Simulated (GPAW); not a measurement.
Wanted: an ASE script for a GPAW 26.7.0 run.

```yaml
Task: single point
Functional: optPBE-vdW
Potentials_or_basis: GPAW PAW data sets (gpaw-data 1.2.1)
Cutoff: 800 eV
Basis: pw
k_mesh: 7 × 7 × 7
Occupations: fermi-dirac, width 0.05 eV
Spin: collinear spin, ferromagnetic start
Starting_moments: "[0.5, 0.0] μB"
convergence: default
Maxiter: 50
```

Crystal: BeS.

```xyz
2
Lattice="0.0065 2.3795 2.4422 2.4638 -0.0332 2.4819 2.4110 2.3665 0.0196" Properties=species:S:1:pos:R:3 pbc="T T T"
S     3.6610    3.5346    3.7078
Be    0.0000    0.0000    0.0000
```

The cell isn't the ideal one: cell strained at random at fixed volume.

The input as run:

run.py

```python
from ase import Atoms
from ase.dft.bandgap import bandgap
from ase.io import write
from ase.units import Bohr
from gpaw import GPAW, PW
from gpaw.elf import elf_from_dft_calculation

atoms = Atoms(['S', 'Be'],
              cell=[[0.006508, 2.379523, 2.442216],
                    [2.463787, -0.033224, 2.481947],
                    [2.411003, 2.36647, 0.019561]],
              scaled_positions=[[0.75, 0.75, 0.75],
                                [0.0, 0.0, 0.0]],
              pbc=True)
atoms.set_initial_magnetic_moments([0.5, 0.0])

calc = GPAW(mode=PW(800),
            xc={'name': 'optPBE-vdW', 'backend': 'libvdwxc'},
            kpts={'size': (7, 7, 7), 'gamma': True},
            occupations={'name': 'fermi-dirac', 'width': 0.05},
            nbands=17,
            maxiter=50,
            txt='gpaw.txt')
atoms.calc = calc
energy = atoms.get_potential_energy()
forces = atoms.get_forces()
calc.write('gs.gpw')
write('result.traj', atoms)
print(f'Energy: {energy:.6f} eV')
print('Forces (eV/A):')
print(forces.round(4))
print('Moments:', calc.get_magnetic_moments().round(3))
print('Fermi level:', round(calc.get_fermi_level(), 4), 'eV')
print(f'Gap: {bandgap(calc)[0]:.4f} eV, direct: {bandgap(calc, direct=True)[0]:.4f} eV')

# fields on the real-space grid
write('density.cube', atoms, data=calc.get_pseudo_density() * Bohr**3)
write('potential.cube', atoms, data=calc.get_electrostatic_potential())
write('spin.cube', atoms, data=(calc.get_pseudo_density(spin=0) - calc.get_pseudo_density(spin=1)) * Bohr**3)
write('elf.cube', atoms, data=elf_from_dft_calculation(calc).data)
```

Potentials or basis: GPAW PAW data sets (gpaw-data 1.2.1), pw.

Run with:

```bash
$ OMP_NUM_THREADS=1 python run.py
```

It gave:

```json
{
  "Largest force": "0.141 eV/Å",
  "Band gap on the k mesh": "3.22 eV, indirect (least direct gap 5.30 eV)",
  "Net moment": "0.00 μB per cell"
}
```

Caveat: the PAW data sets were made with another functional, which shifts forces and pressure a little; an odd mesh through Γ misses points on the zone boundary, where band edges often lie.

Wall time 2.7 min on 1 thread of Arm Neoverse V1, on a shared host, peak memory 0.38 GiB.
